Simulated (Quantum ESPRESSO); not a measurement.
# TiNi (Pm-3m) in Quantum ESPRESSO: notebook, part 3 of 3

Quantum ESPRESSO 7.5. The steps go on from the part before.

## (4) Wannier functions, PBEsol, collinear spin, ferromagnetic start

Contents of pw.in:

```
&CONTROL
  calculation = 'scf'
  prefix = 'pwscf'
  outdir = './tmp'
  pseudo_dir = './pseudo'
  tprnfor = .true.
  tstress = .true.
  disk_io = 'low'
/
&SYSTEM
  ibrav = 0
  nat = 2
  ntyp = 2
  ecutwfc = 45
  ecutrho = 360
  nbnd = 25
  occupations = 'smearing'
  smearing = 'fd'
  degauss = 0.00367493
  nspin = 2
  starting_magnetization(1) = 0.0556
  starting_magnetization(2) = 0.0833
/
&ELECTRONS
  conv_thr = 4d-10
  electron_maxstep = 120
  mixing_beta = 0.3
/
ATOMIC_SPECIES
Ni    58.6934 ni_pbesol_v1.4.uspp.F.UPF
Ti    47.8670 ti_pbesol_v1.4.uspp.F.UPF
CELL_PARAMETERS angstrom
   2.9880661300    0.0000000000    0.0000000000
   0.0000000000    2.9880661300    0.0000000000
   0.0000000000    0.0000000000    2.9880661300
ATOMIC_POSITIONS crystal
Ni     0.0000000000    0.0000000000    0.0000000000
Ti     0.5000000000    0.5000000000    0.5000000000
K_POINTS automatic
7 7 7 0 0 0
```

Contents of nscf.in:

```
&CONTROL
  calculation = 'nscf'
  prefix = 'pwscf'
  outdir = './tmp'
  pseudo_dir = './pseudo'
  disk_io = 'low'
/
&SYSTEM
  ibrav = 0
  nat = 2
  ntyp = 2
  ecutwfc = 45
  ecutrho = 360
  nbnd = 37
  occupations = 'smearing'
  smearing = 'fd'
  degauss = 0.00367493
  nspin = 2
  starting_magnetization(1) = 0.0556
  starting_magnetization(2) = 0.0833
  nosym = .true.
  noinv = .true.
/
&ELECTRONS
  conv_thr = 1d-09
  electron_maxstep = 120
  mixing_beta = 0.3
  diago_full_acc = .true.
/
ATOMIC_SPECIES
Ni    58.6934 ni_pbesol_v1.4.uspp.F.UPF
Ti    47.8670 ti_pbesol_v1.4.uspp.F.UPF
CELL_PARAMETERS angstrom
   2.9880661300    0.0000000000    0.0000000000
   0.0000000000    2.9880661300    0.0000000000
   0.0000000000    0.0000000000    2.9880661300
ATOMIC_POSITIONS crystal
Ni     0.0000000000    0.0000000000    0.0000000000
Ti     0.5000000000    0.5000000000    0.5000000000
K_POINTS crystal
125
  0.00000000   0.00000000   0.00000000 8.00000000e-03
  0.00000000   0.00000000   0.20000000 8.00000000e-03
  0.00000000   0.00000000   0.40000000 8.00000000e-03
  0.00000000   0.00000000   0.60000000 8.00000000e-03
  0.00000000   0.00000000   0.80000000 8.00000000e-03
  0.00000000   0.20000000   0.00000000 8.00000000e-03
[... 117 lines left out ...]
  0.80000000   0.80000000   0.60000000 8.00000000e-03
  0.80000000   0.80000000   0.80000000 8.00000000e-03
```

Contents of pw2wan_up.in:

```
&INPUTPP
  prefix = 'pwscf'
  outdir = './tmp'
  seedname = 'w_up'
  write_mmn = .true.
  write_amn = .true.
  spin_component = 'up'
/
```

Contents of pw2wan_dn.in:

```
&INPUTPP
  prefix = 'pwscf'
  outdir = './tmp'
  seedname = 'w_dn'
  write_mmn = .true.
  write_amn = .true.
  spin_component = 'down'
/
```

Contents of bands.in:

```
&CONTROL
  calculation = 'bands'
  prefix = 'pwscf'
  outdir = './tmp'
  pseudo_dir = './pseudo'
  disk_io = 'low'
/
&SYSTEM
  ibrav = 0
  nat = 2
  ntyp = 2
  ecutwfc = 45
  ecutrho = 360
  nbnd = 37
  occupations = 'smearing'
  smearing = 'fd'
  degauss = 0.00367493
  nspin = 2
  starting_magnetization(1) = 0.0556
  starting_magnetization(2) = 0.0833
/
&ELECTRONS
  conv_thr = 1d-08
  electron_maxstep = 120
  mixing_beta = 0.3
  diago_full_acc = .true.
/
ATOMIC_SPECIES
Ni    58.6934 ni_pbesol_v1.4.uspp.F.UPF
Ti    47.8670 ti_pbesol_v1.4.uspp.F.UPF
CELL_PARAMETERS angstrom
   2.9880661300    0.0000000000    0.0000000000
   0.0000000000    2.9880661300    0.0000000000
   0.0000000000    0.0000000000    2.9880661300
ATOMIC_POSITIONS crystal
Ni     0.0000000000    0.0000000000    0.0000000000
Ti     0.5000000000    0.5000000000    0.5000000000
K_POINTS crystal
93
  0.00000000   0.00000000   0.00000000 1
  0.00000000   0.04166700   0.00000000 1
  0.00000000   0.08333300   0.00000000 1
  0.00000000   0.12500000   0.00000000 1
  0.00000000   0.16666700   0.00000000 1
  0.00000000   0.20833300   0.00000000 1
[... 85 lines left out ...]
  0.50000000   0.50000000   0.45833300 1
  0.50000000   0.50000000   0.50000000 1
```

Contents of w_up.win:

```
num_wann = 18
num_bands = 29
guiding_centres = true
dis_froz_max = 17.25
dis_num_iter = 600
dis_mix_ratio = 0.5
dis_conv_tol = 1.0d-9
num_iter = 0
conv_tol = 1.0d-9
conv_window = 4
num_print_cycles = 40
fermi_energy = 16.2452
bands_plot = true
write_hr = true
mp_grid = 5 5 5
exclude_bands = 1-8
spin = up
begin projections
Ni: s;p;d
Ti: s;p;d
end projections
begin unit_cell_cart
ang
  2.9880661300   0.0000000000   0.0000000000
  0.0000000000   2.9880661300   0.0000000000
  0.0000000000   0.0000000000   2.9880661300
end unit_cell_cart
begin atoms_frac
Ni   0.0000000000   0.0000000000   0.0000000000
Ti   0.5000000000   0.5000000000   0.5000000000
end atoms_frac
begin kpoint_path
G   0.0000000000   0.0000000000   0.0000000000  X   0.0000000000   0.5000000000   0.0000000000
X   0.0000000000   0.5000000000   0.0000000000  M   0.5000000000   0.5000000000   0.0000000000
M   0.5000000000   0.5000000000   0.0000000000  G   0.0000000000   0.0000000000   0.0000000000
G   0.0000000000   0.0000000000   0.0000000000  R   0.5000000000   0.5000000000   0.5000000000
R   0.5000000000   0.5000000000   0.5000000000  X   0.0000000000   0.5000000000   0.0000000000
M   0.5000000000   0.5000000000   0.0000000000  R   0.5000000000   0.5000000000   0.5000000000
end kpoint_path
bands_num_points = 12
begin kpoints
  0.00000000   0.00000000   0.00000000
  0.00000000   0.00000000   0.20000000
  0.00000000   0.00000000   0.40000000
  0.00000000   0.00000000   0.60000000
  0.00000000   0.00000000   0.80000000
  0.00000000   0.20000000   0.00000000
[... 117 lines left out ...]
  0.80000000   0.80000000   0.60000000
  0.80000000   0.80000000   0.80000000
end kpoints
```

Contents of w_dn.win:

```
num_wann = 18
num_bands = 29
guiding_centres = true
dis_froz_max = 19.25
dis_num_iter = 600
dis_mix_ratio = 0.5
dis_conv_tol = 1.0d-9
num_iter = 0
conv_tol = 1.0d-9
conv_window = 4
num_print_cycles = 40
fermi_energy = 16.2452
bands_plot = true
write_hr = true
mp_grid = 5 5 5
exclude_bands = 1-8
spin = down
begin projections
Ni: s;p;d
Ti: s;p;d
end projections
begin unit_cell_cart
ang
  2.9880661300   0.0000000000   0.0000000000
  0.0000000000   2.9880661300   0.0000000000
  0.0000000000   0.0000000000   2.9880661300
end unit_cell_cart
begin atoms_frac
Ni   0.0000000000   0.0000000000   0.0000000000
Ti   0.5000000000   0.5000000000   0.5000000000
end atoms_frac
begin kpoint_path
G   0.0000000000   0.0000000000   0.0000000000  X   0.0000000000   0.5000000000   0.0000000000
X   0.0000000000   0.5000000000   0.0000000000  M   0.5000000000   0.5000000000   0.0000000000
M   0.5000000000   0.5000000000   0.0000000000  G   0.0000000000   0.0000000000   0.0000000000
G   0.0000000000   0.0000000000   0.0000000000  R   0.5000000000   0.5000000000   0.5000000000
R   0.5000000000   0.5000000000   0.5000000000  X   0.0000000000   0.5000000000   0.0000000000
M   0.5000000000   0.5000000000   0.0000000000  R   0.5000000000   0.5000000000   0.5000000000
end kpoint_path
bands_num_points = 12
begin kpoints
  0.00000000   0.00000000   0.00000000
  0.00000000   0.00000000   0.20000000
  0.00000000   0.00000000   0.40000000
  0.00000000   0.00000000   0.60000000
  0.00000000   0.00000000   0.80000000
  0.00000000   0.20000000   0.00000000
[... 117 lines left out ...]
  0.80000000   0.80000000   0.60000000
  0.80000000   0.80000000   0.80000000
end kpoints
```

Potentials or basis: GBRV 1.5 PBEsol.

On the command line:

```console
$ OMP_NUM_THREADS=1 pw.x -in pw.in > pw.out
$ OMP_NUM_THREADS=1 pw.x -in nscf.in > nscf.out
$ wannier90.x -pp w_up
$ OMP_NUM_THREADS=1 pw2wannier90.x -in pw2wan_up.in > pw2wan_up.out
$ wannier90.x w_up
$ wannier90.x -pp w_dn
$ OMP_NUM_THREADS=1 pw2wannier90.x -in pw2wan_dn.in > pw2wan_dn.out
$ wannier90.x w_dn
$ OMP_NUM_THREADS=1 pw.x -in bands.in > bands.out
```

pw.out:

```text
This program is part of the open-source Quantum ESPRESSO suite
     for quantum simulation of materials; please cite
[... 9 lines left out ...]
     --------------------
     sticks:   dense  smooth     PW     G-vecs:    dense   smooth      PW
     Sum         917     457    145                20719     7249    1309

     Using Slab Decomposition

     bravais-lattice index     =            0
     lattice parameter (alat)  =       5.6466  a.u.
     unit-cell volume          =     180.0393 (a.u.)^3
     number of atoms/cell      =            2
     number of atomic types    =            2
     number of electrons       =        30.00
     number of Kohn-Sham states=           25
     kinetic-energy cutoff     =      45.0000  Ry
     charge density cutoff     =     360.0000  Ry
     scf convergence threshold =      4.0E-10
     mixing beta               =       0.3000
     number of iterations used =            8  plain     mixing
[... 694 lines left out ...]
    13.2347  13.3819  13.3819  13.9064  13.9848  13.9848  15.1947  15.1947
    19.0991  19.0991  22.2220  22.9515  23.9525  23.9525  26.5866  26.5866
    27.2983

     the Fermi energy is    16.2452 ev

!    total energy              =    -462.28733091 Ry
     estimated scf accuracy    <          4.1E-11 Ry
     smearing contrib. (-TS)   =      -0.00137017 Ry
     internal energy E=F+TS    =    -462.28596074 Ry

     The total energy is F=E-TS. E is the sum of the following terms:
     one-electron contribution =    -255.97719225 Ry
     hartree contribution      =     143.26266308 Ry
     xc contribution           =     -53.05960783 Ry
     ewald contribution        =    -296.51182374 Ry

     total magnetization       =     0.00 Bohr mag/cell
     absolute magnetization    =     0.00 Bohr mag/cell

     convergence has been achieved in  26 iterations

     negative rho (up, down):  3.238E-04 3.238E-04

     Forces acting on atoms (cartesian axes, Ry/au):

     atom    1 type  1   force =     0.00000000    0.00000000    0.00000000
     atom    2 type  2   force =     0.00000000    0.00000000    0.00000000

     Total force =     0.000000     Total SCF correction =     0.000000

     Computing stress (Cartesian axis) and pressure

     negative rho (up, down):  3.238E-04 3.238E-04
          total   stress  (Ry/bohr**3)                   (kbar)     P=      -33.64
  -0.00022871   0.00000000   0.00000000          -33.64        0.00        0.00
   0.00000000  -0.00022871   0.00000000            0.00      -33.64        0.00
   0.00000000   0.00000000  -0.00022871            0.00        0.00      -33.64

=------------------------------------------------------------------------------=
   JOB DONE.
=------------------------------------------------------------------------------=
```

nscf.out:

```text
This program is part of the open-source Quantum ESPRESSO suite
     for quantum simulation of materials; please cite
         "P. Giannozzi et al., J. Phys.:Condens. Matter 21 395502 (2009);
         "P. Giannozzi et al., J. Phys.:Condens. Matter 29 465901 (2017);
         "P. Giannozzi et al., J. Chem. Phys. 152 154105 (2020);
     in publications or presentations arising from this work. More details at

[... 103 lines left out ...]

     Number of k-points >= 100: set verbosity='high' to print the bands.

     the Fermi energy is    16.1307 ev
     (compare with:    16.2452 eV, computed in scf)

=------------------------------------------------------------------------------=
   JOB DONE.
=------------------------------------------------------------------------------=
```

w_up-pp.out:

```text
-------------------------------------------------+
 |                           b_k Directions (Ang^-1)                          |
 |                           -----------------------                          |
 |            No.           x           y           z                         |
 |            ---        --------------------------------                     |
 |             1         0.000000    0.000000    0.420552                     |
 |             2         0.000000    0.420552    0.000000                     |
 |             3         0.420552    0.000000    0.000000                     |
 +----------------------------------------------------------------------------+

 Time to get kmesh              0.037 (sec)
 *============================================================================*
 |                              MEMORY ESTIMATE                               |
 *============================================================================*
 |                        Disentanglement           16.07 Mb                  |
 |                            Wannierise:           11.50 Mb                  |
 |                          plot_wannier:           11.50 Mb                  |
 *----------------------------------------------------------------------------*

 Starting a new Wannier90 calculation ...

 Time to write kmesh            0.048 (sec)

 Exiting... w_up.nnkp written.
```

Wall time 4.6 min (1 thread of Arm Neoverse V1, shared host); peak memory 0.16 GiB.

Results:

```
Free energy                                           : -6289.7396 eV
Pressure                                              : -3.4 GPa
Band gap on the k mesh                                : none (metal or under the smearing width)
Net moment                                            : 0.00 μB per cell
Absolute moment                                       : 0.00 μB per cell
Valence electrons inside the program's atomic spheres : Ni 16.98; Ti 9.99
Total Wannier spread                                  : 52.65 Å² over 36 functions
RMS miss of the Wannier bands                         : 0.044 eV
```

Levels at the corners of the path, in eV from the Fermi level:
Spin up:
| point | band 11 | band 12 | band 13 | band 14 | band 15 | band 16 | band 17 | band 18 | band 19 | band 20 |
| --- | --- | --- | --- | --- | --- | --- | --- | --- | --- | --- |
| Γ | -3.94 | -2.02 | -2.02 | -2.02 | 0.43 | 0.43 | 2.60 | 2.60 | 2.60 | 8.61 |
| X | -2.79 | -2.12 | -2.12 | -1.71 | -0.78 | -0.64 | 0.62 | 0.62 | 2.23 | 3.81 |
| M | -2.79 | -2.79 | -1.31 | -0.77 | 0.43 | 0.43 | 0.90 | 2.30 | 2.30 | 3.07 |
| Γ | -3.94 | -2.02 | -2.02 | -2.02 | 0.43 | 0.43 | 2.60 | 2.60 | 2.60 | 8.61 |
| R | -2.86 | -2.19 | -2.19 | -2.19 | -1.28 | -1.28 | 3.14 | 3.14 | 6.09 | 7.96 |
| X | -2.79 | -2.12 | -2.12 | -1.71 | -0.78 | -0.64 | 0.62 | 0.62 | 2.23 | 3.81 |
| M | -2.79 | -2.79 | -1.31 | -0.77 | 0.43 | 0.43 | 0.90 | 2.30 | 2.30 | 3.07 |
| R | -2.86 | -2.19 | -2.19 | -2.19 | -1.28 | -1.28 | 3.14 | 3.14 | 6.09 | 7.96 |
Spin down:
| point | band 11 | band 12 | band 13 | band 14 | band 15 | band 16 | band 17 | band 18 | band 19 | band 20 |
| --- | --- | --- | --- | --- | --- | --- | --- | --- | --- | --- |
| Γ | -3.94 | -2.02 | -2.02 | -2.02 | 0.43 | 0.43 | 2.60 | 2.60 | 2.60 | 8.61 |
| X | -2.79 | -2.12 | -2.12 | -1.71 | -0.78 | -0.64 | 0.62 | 0.62 | 2.23 | 3.81 |
| M | -2.79 | -2.79 | -1.31 | -0.77 | 0.43 | 0.43 | 0.90 | 2.30 | 2.30 | 3.07 |
| Γ | -3.94 | -2.02 | -2.02 | -2.02 | 0.43 | 0.43 | 2.60 | 2.60 | 2.60 | 8.61 |
| R | -2.86 | -2.19 | -2.19 | -2.19 | -1.28 | -1.28 | 3.14 | 3.14 | 6.09 | 7.96 |
| X | -2.79 | -2.12 | -2.12 | -1.71 | -0.78 | -0.64 | 0.62 | 0.62 | 2.23 | 3.81 |
| M | -2.79 | -2.79 | -1.31 | -0.77 | 0.43 | 0.43 | 0.90 | 2.30 | 2.30 | 3.07 |
| R | -2.86 | -2.19 | -2.19 | -2.19 | -1.28 | -1.28 | 3.14 | 3.14 | 6.09 | 7.96 |

Spin up: Wannier functions:
| function | nearest atom | distance (Å) | spread (Å²) | on-site energy from the reference level (eV) |
| --- | --- | --- | --- | --- |
| 1 | 1 Ni | 0.00 | 1.91 | 4.92 |
| 2 | 1 Ni | 0.15 | 1.95 | 10.36 |
| 3 | 1 Ni | 0.15 | 1.92 | 10.24 |
| 4 | 1 Ni | 0.12 | 1.94 | 10.19 |
| 5 | 1 Ni | 0.00 | 0.41 | -2.01 |
| 6 | 1 Ni | 0.00 | 0.42 | -2.02 |
| 7 | 1 Ni | 0.00 | 0.41 | -2.01 |
| 8 | 1 Ni | 0.00 | 0.42 | -2.03 |
| 9 | 1 Ni | 0.00 | 0.41 | -2.01 |
| 10 | 2 Ti | 0.07 | 2.72 | 10.88 |
| 11 | 2 Ti | 0.87 | 3.79 | 15.28 |
| 12 | 2 Ti | 0.37 | 3.52 | 15.27 |
| 13 | 2 Ti | 0.60 | 3.60 | 15.13 |
| 14 | 2 Ti | 0.01 | 0.63 | 1.88 |
| 15 | 2 Ti | 0.01 | 0.59 | 2.01 |
| 16 | 2 Ti | 0.01 | 0.59 | 1.99 |
| 17 | 2 Ti | 0.02 | 0.64 | 1.81 |
| 18 | 2 Ti | 0.01 | 0.58 | 2.06 |
Spin down: Wannier functions:
```csv
function,nearest atom,distance (Å),spread (Å²),on-site energy from the reference level (eV)
1,1 Ni,0.00,1.81,4.85
2,1 Ni,0.06,1.79,10.40
3,1 Ni,0.10,1.83,10.38
4,1 Ni,0.08,1.82,10.40
5,1 Ni,0.00,0.42,-2.03
6,1 Ni,0.01,0.40,-2.02
7,1 Ni,0.01,0.40,-2.02
8,1 Ni,0.00,0.42,-2.03
9,1 Ni,0.00,0.41,-2.04
10,2 Ti,0.07,2.80,11.20
11,2 Ti,0.50,3.33,15.27
12,2 Ti,0.84,3.71,14.91
13,2 Ti,0.88,3.92,14.94
14,2 Ti,0.00,0.61,1.91
15,2 Ti,0.01,0.66,1.88
16,2 Ti,0.01,0.66,1.88
17,2 Ti,0.01,0.58,2.01
18,2 Ti,0.01,0.67,1.84
```

Parts of the spread (Å²): spin up: invariant 11.80, diagonal 2.067, off-diagonal 12.56, total 26.43; spin down: invariant 11.89, diagonal 2.696, off-diagonal 11.64, total 26.22. Against the direct bands the interpolation misses by 44 meV (root mean square) and 480 meV at most, for states up to 1 eV over the reference level.

Caveat: the k mesh is coarse.

## (5) The runs side by side

```tsv
task	level	potentials or basis	cell	k mesh	smearing	form of the LDA correlation	iterations	k mesh for the Wannier functions	projections	gap on the mesh (eV)	pressure (GPa)	moment (μB)
phonons	PBEsol	GBRV 1.5 PBEsol	relaxed	9 × 9 × 9	gaussian 0.2 eV	-	-	-	-	none	-0.1	0.00
phonons	LDA	GBRV 1.5 LDA	relaxed	9 × 9 × 9	gaussian 0.2 eV	PZ81	-	-	-	none	-0.1	0.00
Wannier functions	PBEsol	GBRV 1.5 PBEsol	as given	7 × 7 × 7	fermi-dirac 0.05 eV	-	0	5 × 5 × 5	Ni spd, Ti spd	none	-3.4	0.00
```

Alike in all rows: spin collinear, ferromagnetic start; cutoff (eV) 612.

Caveats: the mesh is thin for the phonons of a metal (some runs).

Absolute energies hang on the potentials; compare differences alone.
